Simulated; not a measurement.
Input file:

```yaml
crystal:
  lattice:
    - [2.9671261202, 0.0, 0.0]
    - [0.0, -4.1961500005, 0.0]
    - [0.0, 2.0980750002, -6.2942250007]
  atoms:
    - { symbol: Al, position: [0.0, 0.0, 0.0] }
    - { symbol: Al, position: [0.0, 0.3333333333, 0.6666666667] }
    - { symbol: Ru, position: [0.5, 0.1666666667, 0.3333333333] }
    - { symbol: Ni, position: [0.5, 0.8333333333, 0.6666666667] }
    - { symbol: Al, position: [0.0, 0.6666666667, 0.3333333333] }
    - { symbol: Ru, position: [0.5, 0.5, 0.0] }
basis:
  ecutwfc: 420
kpoints:
  mp_grid: { grid: [12, 10, 10] }
hamiltonian:
  xc: pbe
scf:
  occupations: { method: gaussian, width: 0.1 }
output:
  forces: true
  stress: true
  eigenvalues: true
  populations: true
relax:
  adjacent_minimum: "off"
  f_tol: 0.01
  max_steps: 45
  cell: { stress_tol: 0.05 }
```

Launched with
```bash
dft run input.yaml --threads 2 --pin off --max-ram 5120MiB --backend cpu --events-out ev --progress --plain --runs-dir out
```

Computed with an electronic-structure code, DFT PBE, scalar-relativistic, plane waves, PAW.

Part of what the program printed, abridged:

```
Pseudopotentials: kind: paw
Pseudopotential: Al, paw, valence charge 3, recommended cutoff 420 eV (normal)
Pseudopotential: Ru, paw, valence charge 16, recommended cutoff 420 eV (normal)
Pseudopotential: Ni, paw, valence charge 18, recommended cutoff 420 eV (normal)
Functional definition: PBE
Crystal: 6 atoms, lattice volume = 78.366 Å³
Basis set: ecut = 420 eV, 1523 PW (Γ), exchange–correlation on 40×60×90 points (8 copies of the dense FFT grid, shifted against one another)
Bands: 36, of which v1, the nominal top of the filled ones, is band 30 counted from 1 (29 counted from 0)
Symmetry: 8 space group operations
Space group: Cmmm (ITA 65), of the structure as read, at distance tolerance 4.3e-5 Å
k-points: 217 of 1200
Initial density: superposition of atomic densities (neutral atoms: chi_scale 0, normalization atom), corrected by the library's trained network
Initial wavefunctions: pseudopotential atomic-orbital guess
Functional: x = pbe(κ = 0.804, μ = 0.21951497), c = pbe(β = 0.06672455)
SCF iter   1: F=—  HF=-19213.775243 eV  |F-HF|=—  |Δ(HF+E_count)|=         —  Δρ=9.93e-3  dr2=8.42e-2  ethr=1.77e-3  ⟨swp⟩=6.9  Hψ=32776  notcnv=0
SCF iter   2: F=—  HF=-19213.770384 eV  |F-HF|=—  |Δ(HF+E_count)|=   4.86e-3  Δρ=4.18e-3  dr2=1.97e-2  ethr=1.43e-4  ⟨swp⟩=1.2  Hψ=9581  notcnv=0
SCF iter   3: F=—  HF=-19213.768915 eV  |F-HF|=—  |Δ(HF+E_count)|=   1.47e-3  Δρ=7.28e-4  dr2=1.18e-3  ethr=3.33e-5  ⟨swp⟩=1.0  Hψ=7455  notcnv=0
SCF iter   4: F=—  HF=-19213.768807 eV  |F-HF|=—  |Δ(HF+E_count)|=   1.08e-4  Δρ=2.15e-4  dr2=7.57e-5  ethr=2.00e-6  ⟨swp⟩=1.3  Hψ=7889  notcnv=0
SCF iter   5: F=—  HF=-19213.768880 eV  |F-HF|=—  |Δ(HF+E_count)|=   7.28e-5  Δρ=1.09e-4  dr2=8.02e-6  ethr=1.28e-7  ⟨swp⟩=2.0  Hψ=12787  notcnv=0
SCF iter   6: F=—  HF=-19213.768880 eV  |F-HF|=—  |Δ(HF+E_count)|=   4.26e-7  Δρ=1.63e-5  dr2=4.74e-7  ethr=1.36e-8  ⟨swp⟩=2.3  Hψ=11724  notcnv=0
SCF iter   7: F=-19213.768880 eV  HF=-19213.768880 eV  |F-HF|=3.21e-8  |Δ(HF+E_count)|=   9.96e-8  Δρ=7.31e-6  dr2=2.69e-8  ethr=1.69e-10  ⟨swp⟩=8.3  Hψ=35565  notcnv=0
SCF 1 converged in 7 iterations: F = -19213.768880 eV  dr2 = 2.69e-8
relax step   1: F+E_penalty+E_count = -19213.76887969 eV  Δ(F+E_penalty+E_count) = +0.000e0 eV  max|allowed force component| = 1.003e0 eV/Å  Δτ_max = 0.0000 Å  P = +0.615 GPa  Ω = 78.366 Å³  (7 SCF iters, dr2 threshold 1.00e-7 eV, accepted)
Crystal: 6 atoms, lattice volume = 78.569 Å³
Basis set: ecut = 420 eV, 1529 PW (Γ), exchange–correlation on 40×60×90 points (8 copies of the dense FFT grid, shifted against one another)
Initial density: handed on by an earlier stage of this run
Initial wavefunctions: those handed on with the density
SCF iter   1: F=—  HF=-19213.893345 eV  |F-HF|=—  |Δ(HF+E_count)|=         —  Δρ=1.34e-2  dr2=9.01e-2  ethr=1.50e-4  ⟨swp⟩=2.0  Hψ=38096  notcnv=0
SCF iter   2: F=—  HF=-19213.885352 eV  |F-HF|=—  |Δ(HF+E_count)|=   7.99e-3  Δρ=6.89e-3  dr2=3.02e-2  ethr=1.50e-4  ⟨swp⟩=1.0  Hψ=7819  notcnv=0
SCF iter   3: F=—  HF=-19213.881000 eV  |F-HF|=—  |Δ(HF+E_count)|=   4.35e-3  Δρ=1.76e-3  dr2=4.10e-3  ethr=5.13e-5  ⟨swp⟩=2.1  Hψ=12824  notcnv=0
SCF iter   4: F=—  HF=-19213.880462 eV  |F-HF|=—  |Δ(HF+E_count)|=   5.37e-4  Δρ=6.45e-4  dr2=4.25e-4  ethr=6.96e-6  ⟨swp⟩=1.7  Hψ=9403  notcnv=0
SCF iter   5: F=—  HF=-19213.880165 eV  |F-HF|=—  |Δ(HF+E_count)|=   2.98e-4  Δρ=1.48e-4  dr2=1.56e-5  ethr=7.20e-7  ⟨swp⟩=2.0  Hψ=11396  notcnv=0
SCF iter   6: F=—  HF=-19213.880162 eV  |F-HF|=—  |Δ(HF+E_count)|=   2.77e-6  Δρ=4.31e-5  dr2=2.16e-6  ethr=2.65e-8  ⟨swp⟩=2.4  Hψ=13615  notcnv=0
SCF iter   7: F=-19213.880162 eV  HF=-19213.880162 eV  |F-HF|=1.79e-7  |Δ(HF+E_count)|=   3.26e-7  Δρ=1.60e-5  dr2=1.70e-7  ethr=1.02e-9  ⟨swp⟩=6.7  Hψ=36503  notcnv=0
SCF 2 converged in 7 iterations: F = -19213.880162 eV  dr2 = 1.70e-7
relax step   2: F+E_penalty+E_count = -19213.88016152 eV  Δ(F+E_penalty+E_count) = -1.113e-1 eV  max|allowed force component| = 8.553e-2 eV/Å  Δτ_max = 0.0697 Å  P = -0.049 GPa  Ω = 78.569 Å³  energy of the carried Pulay correction = -8.375e-5 eV  (7 SCF iters, dr2 threshold 6.00e-7 eV, accepted)
Crystal: 6 atoms, lattice volume = 78.603 Å³
Basis set: ecut = 420 eV, 1517 PW (Γ), exchange–correlation on 40×60×90 points (8 copies of the dense FFT grid, shifted against one another)
SCF iter   1: F=—  HF=-19213.885013 eV  |F-HF|=—  |Δ(HF+E_count)|=         —  Δρ=2.20e-3  dr2=2.69e-3  ethr=4.13e-6  ⟨swp⟩=2.1  Hψ=38287  notcnv=0
SCF iter   2: F=—  HF=-19213.884723 eV  |F-HF|=—  |Δ(HF+E_count)|=   2.89e-4  Δρ=1.04e-3  dr2=7.02e-4  ethr=4.13e-6  ⟨swp⟩=1.0  Hψ=7812  notcnv=0
SCF iter   3: F=—  HF=-19213.884604 eV  |F-HF|=—  |Δ(HF+E_count)|=   1.19e-4  Δρ=2.89e-4  dr2=7.39e-5  ethr=1.19e-6  ⟨swp⟩=2.1  Hψ=12782  notcnv=0
SCF iter   4: F=—  HF=-19213.884432 eV  |F-HF|=—  |Δ(HF+E_count)|=   1.72e-4  Δρ=1.08e-4  dr2=6.87e-6  ethr=1.25e-7  ⟨swp⟩=2.5  Hψ=11200  notcnv=0
SCF iter   5: F=-19213.884430 eV  HF=-19213.884430 eV  |F-HF|=1.49e-7  |Δ(HF+E_count)|=   1.59e-6  Δρ=1.65e-5  dr2=2.26e-7  ethr=1.17e-8  ⟨swp⟩=2.2  Hψ=12097  notcnv=0
SCF iter   6: F=-19213.884430 eV  HF=-19213.884430 eV  |F-HF|=1.77e-8  |Δ(HF+E_count)|=   6.06e-8  Δρ=4.72e-6  dr2=2.37e-8  ethr=3.83e-10  ⟨swp⟩=3.1  Hψ=30935  notcnv=0
SCF 3 converged in 6 iterations: F = -19213.884430 eV  dr2 = 2.37e-8
relax step   3: F+E_penalty+E_count = -19213.88443023 eV  Δ(F+E_penalty+E_count) = -4.269e-3 eV  max|allowed force component| = 5.850e-2 eV/Å  Δτ_max = 0.0079 Å  P = -0.085 GPa  Ω = 78.603 Å³  energy of the carried Pulay correction = -9.788e-5 eV  (6 SCF iters, dr2 threshold 6.00e-7 eV, accepted)
Crystal: 6 atoms, lattice volume = 78.574 Å³
SCF iter   1: F=—  HF=-19213.885253 eV  |F-HF|=—  |Δ(HF+E_count)|=         —  Δρ=4.65e-4  dr2=2.86e-4  ethr=4.53e-7  ⟨swp⟩=2.0  Hψ=35381  notcnv=0
SCF iter   2: F=—  HF=-19213.885053 eV  |F-HF|=—  |Δ(HF+E_count)|=   2.00e-4  Δρ=2.69e-4  dr2=1.36e-4  ethr=4.53e-7  ⟨swp⟩=1.0  Hψ=7812  notcnv=0
SCF iter   3: F=—  HF=-19213.885028 eV  |F-HF|=—  |Δ(HF+E_count)|=   2.43e-5  Δρ=5.41e-5  dr2=4.86e-6  ethr=2.31e-7  ⟨swp⟩=2.2  Hψ=10312  notcnv=0
SCF iter   4: F=—  HF=-19213.885027 eV  |F-HF|=—  |Δ(HF+E_count)|=   1.31e-6  Δρ=4.08e-5  dr2=1.45e-6  ethr=8.23e-9  ⟨swp⟩=2.0  Hψ=12745  notcnv=0
SCF iter   5: F=-19213.885027 eV  HF=-19213.885027 eV  |F-HF|=1.67e-8  |Δ(HF+E_count)|=   1.67e-7  Δρ=7.37e-6  dr2=3.55e-8  ethr=2.46e-9  ⟨swp⟩=2.1  Hψ=10829  notcnv=0
SCF iter   6: F=-19213.885027 eV  HF=-19213.885027 eV  |F-HF|=1.86e-9  |Δ(HF+E_count)|=   8.00e-9  Δρ=1.75e-6  dr2=2.74e-9  ethr=6.02e-11  ⟨swp⟩=2.2  Hψ=25195  notcnv=0
SCF 4 converged in 6 iterations: F = -19213.885027 eV  dr2 = 2.74e-9
relax step   4: F+E_penalty+E_count = -19213.88502697 eV  Δ(F+E_penalty+E_count) = -5.967e-4 eV  max|allowed force component| = 2.132e-2 eV/Å  Δτ_max = 0.0031 Å  P = -0.003 GPa  Ω = 78.574 Å³  energy of the carried Pulay correction = -8.570e-5 eV  (6 SCF iters, dr2 threshold 4.96e-7 eV, accepted)
Crystal: 6 atoms, lattice volume = 78.600 Å³
SCF iter   1: F=—  HF=-19213.885294 eV  |F-HF|=—  |Δ(HF+E_count)|=         —  Δρ=2.38e-4  dr2=1.64e-4  ethr=2.58e-7  ⟨swp⟩=2.0  Hψ=35377  notcnv=0
SCF iter   2: F=—  HF=-19213.885286 eV  |F-HF|=—  |Δ(HF+E_count)|=   8.30e-6  Δρ=1.44e-4  dr2=6.81e-5  ethr=2.58e-7  ⟨swp⟩=1.0  Hψ=7812  notcnv=0
SCF iter   3: F=—  HF=-19213.885099 eV  |F-HF|=—  |Δ(HF+E_count)|=   1.87e-4  Δρ=2.86e-5  dr2=2.23e-6  ethr=1.15e-7  ⟨swp⟩=2.3  Hψ=10719  notcnv=0
SCF iter   4: F=—  HF=-19213.885090 eV  |F-HF|=—  |Δ(HF+E_count)|=   9.09e-6  Δρ=2.75e-5  dr2=5.90e-7  ethr=3.79e-9  ⟨swp⟩=2.0  Hψ=11587  notcnv=0
SCF iter   5: F=-19213.885090 eV  HF=-19213.885090 eV  |F-HF|=8.70e-9  |Δ(HF+E_count)|=   6.62e-8  Δρ=5.36e-6  dr2=1.81e-8  ethr=1.00e-9  ⟨swp⟩=2.0  Hψ=10043  notcnv=0
SCF iter   6: F=-19213.885090 eV  HF=-19213.885090 eV  |F-HF|=1.48e-9  |Δ(HF+E_count)|=   4.36e-9  Δρ=1.23e-6  dr2=1.83e-9  ethr=3.07e-11  ⟨swp⟩=2.8  Hψ=29658  notcnv=0
SCF 5 converged in 6 iterations: F = -19213.885090 eV  dr2 = 1.83e-9
relax step   5: F+E_penalty+E_count = -19213.88509008 eV  Δ(F+E_penalty+E_count) = -6.311e-5 eV  max|allowed force component| = 1.513e-3 eV/Å  Δτ_max = 0.0030 Å  P = -0.043 GPa  Ω = 78.600 Å³  energy of the carried Pulay correction = -9.629e-5 eV  (6 SCF iters, dr2 threshold 2.84e-8 eV, accepted)
Basis set: ecut = 420 eV, 1517 PW (Γ), exchange–correlation on 48×60×90 points (8 copies of the dense FFT grid, shifted against one another)
Initial wavefunctions: pseudopotential atomic-orbital guess (no wavefunctions were taken with the density)
SCF iter   1: F=—  HF=-19213.885195 eV  |F-HF|=—  |Δ(HF+E_count)|=         —  Δρ=2.24e-4  dr2=1.09e-6  ethr=3.92e-7  ⟨swp⟩=2.8  Hψ=48744  notcnv=0
SCF iter   2: F=—  HF=-19213.885246 eV  |F-HF|=—  |Δ(HF+E_count)|=   5.05e-5  Δρ=1.14e-4  dr2=3.15e-7  ethr=1.84e-9  ⟨swp⟩=2.1  Hψ=13220  notcnv=0
SCF iter   3: F=—  HF=-19213.885266 eV  |F-HF|=—  |Δ(HF+E_count)|=   2.01e-5  Δρ=7.31e-6  dr2=1.15e-8  ethr=5.34e-10  ⟨swp⟩=1.1  Hψ=7965  notcnv=0
SCF iter   4: F=—  HF=-19213.885266 eV  |F-HF|=—  |Δ(HF+E_count)|=   3.77e-8  Δρ=1.53e-6  dr2=3.98e-10  ethr=1.95e-11  ⟨swp⟩=2.1  Hψ=12238  notcnv=0
SCF iter   5: F=—  HF=-19213.885266 eV  |F-HF|=—  |Δ(HF+E_count)|=   2.17e-9  Δρ=5.45e-7  dr2=1.64e-10  ethr=1.00e-12  ⟨swp⟩=2.5  Hψ=13934  notcnv=0
SCF iter   6: F=-19213.885266 eV  HF=-19213.885266 eV  |F-HF|=0.00e0  |Δ(HF+E_count)|=  2.18e-11  Δρ=6.50e-8  dr2=6.66e-12  ethr=1.00e-12  ⟨swp⟩=3.1  Hψ=25845  notcnv=0
SCF 6 converged in 6 iterations: F = -19213.885266 eV  dr2 = 6.66e-12
SCF converged after 6 iterations
Free energy (F): -19213.885266 eV
Harris-Foulkes:  -19213.885266 eV  (|F-HF|=0.00e0)
Internal energy: -19213.877018 eV  (E = F + TS)
E sigma→0 (E₀):  -19213.881142 eV
Entropy (-TS):   -0.008248 eV (-1.375 meV/atom)
Fermi energy:    15.153737 eV
--- Per-component energies (eV) ---
  E_band       = -581.675970
  E_kinetic    = 1396.927455
  E_local      = -8191.535122  (includes V_loc(G=0)·N_el)
  E_nonlocal   = 1357.282880
  E_hartree    = 3263.287109
  E_xc         = -590.364107
  E_vxc        = -681.578377  (∫ρ·V_xc dr)
  E_paw        = -9959.104991  (= ΣΔE_a)
  E_vpaw       = -989.347236  (= ΣTr[D̂ρ^β])
  E_aug_tail   = 0.000179  (compensation charges beyond the density's cutoff)
  E_ewald      = -6490.370422
  E_smearing   = -0.008248  (= −TS)
--- Forces (eV/Å), atoms counted from 1 ---
  atom   1  Al     0.00000000     0.00000000     0.00152154
  atom   2  Al     0.00000000     0.00000000     0.00000000
  atom   3  Ru     0.00000000     0.00000000    -0.00055048
  atom   4  Ni     0.00000000     0.00000000     0.00000000
  atom   5  Al     0.00000000     0.00000000    -0.00152154
  atom   6  Ru     0.00000000     0.00000000     0.00055048
--- Stress (GPa, compression-positive) ---
       -0.029085       0.000000       0.000000
        0.000000      -0.049199       0.000000
        0.000000       0.000000      -0.035712
  P = ⅓ Tr σ = -0.0380 GPa (-0.380 kbar)
--- Band table (eV; the first three rows and the last of 217) ---
  k-point 0: bands = ["-87.7732", "-56.6515", "-56.6390", "-48.2141", "-48.2101", "-48.1133", "-26.7525", "-26.7326", "-26.6627", "-26.6619", "-26.6553", "-26.6402", "5.1455", "8.5168", "8.8657", "11.2777", "11.3897", "11.8559", "11.9739", "12.5955", "13.1279", "13.4016", "13.5683", "13.6073", "13.6582", "13.7994", "14.1284", "14.6301", "14.8397", "14.8416", "16.4361", "17.4895", "19.0150", "20.1986", "20.7682", "21.4927"]
  k-point 1: bands = ["-87.7732", "-56.6515", "-56.6390", "-48.2141", "-48.2101", "-48.1133", "-26.7520", "-26.7326", "-26.6631", "-26.6619", "-26.6553", "-26.6402", "5.1879", "8.1415", "9.1547", "11.2633", "11.4763", "11.8504", "12.0243", "12.5709", "13.1753", "13.3929", "13.5633", "13.5972", "13.6723", "13.8216", "14.1473", "14.6066", "14.8094", "14.8329", "16.3289", "17.6302", "18.9767", "20.2808", "20.7425", "21.3561"]
  k-point 2: bands = ["-87.7732", "-56.6515", "-56.6390", "-48.2141", "-48.2101", "-48.1133", "-26.7508", "-26.7327", "-26.6644", "-26.6619", "-26.6553", "-26.6402", "5.3142", "7.6144", "9.4164", "11.3518", "11.5979", "11.8358", "12.1653", "12.5210", "13.2877", "13.3802", "13.5529", "13.5732", "13.7062", "13.8820", "14.1962", "14.5378", "14.7257", "14.8083", "16.1103", "17.9510", "18.8699", "20.5193", "20.6172", "21.0094"]
  k-point 216: bands = ["-87.7726", "-56.6330", "-56.6330", "-48.2132", "-48.2093", "-48.1243", "-26.8174", "-26.8165", "-26.7342", "-26.7325", "-26.6414", "-26.6399", "9.1107", "9.3534", "9.8987", "11.0447", "11.6077", "11.9609", "12.0435", "12.4676", "12.9725", "13.0542", "13.0993", "13.4697", "13.8473", "14.1437", "14.2337", "14.4725", "14.4906", "14.7122", "15.1862", "16.3809", "17.0071", "19.4723", "19.7722", "19.7767"]
--- Relaxed structure (5 steps of the walk, 5 accepted, 1 SCFs on fresh bases) ---
  F+E_penalty+E_count = -19213.88526608 eV   max|allowed force component| = 1.522e-3 eV/Å   (the final SCF, on the basis selected at the relaxed cell)
  cell:  # Å, volume = 78.5995 Å³
    - [3.04736731, 0.0, 0.0]
    - [0.0, -4.13814041, 0.0]
    - [0.0, 2.06907020, -6.23289589]
  atoms:
    - { symbol: Al, position: [0.0, 0.00178465, 0.00356930] }
    - { symbol: Al, position: [0.0, 0.33333333, 0.66666666] }
    - { symbol: Ru, position: [0.5, 0.17268840, 0.34537680] }
    - { symbol: Ni, position: [0.5, 0.83333333, 0.66666666] }
    - { symbol: Al, position: [0.0, 0.66488201, 0.32976403] }
    - { symbol: Ru, position: [0.5, 0.49397826, -0.01204347] }
--- Löwdin populations: 6 sites ---
  site symbol q [e]
     0     Al      2.9490
     1     Al      3.0383
     2     Ru     16.1110
     3     Ni     17.4759
     4     Al      2.9490
     5     Ru     16.1110
  spilling = 0.006198 (of n_electrons = 59.000000)
```

The relaxation met its thresholds.

Time: 32 s on 2 threads of AMD EPYC 9R45 96-Core Processor (Zen 5), on a shared host, peak memory 0.78 GiB.

Spin polarisation was left out, and a magnetic state may lie lower.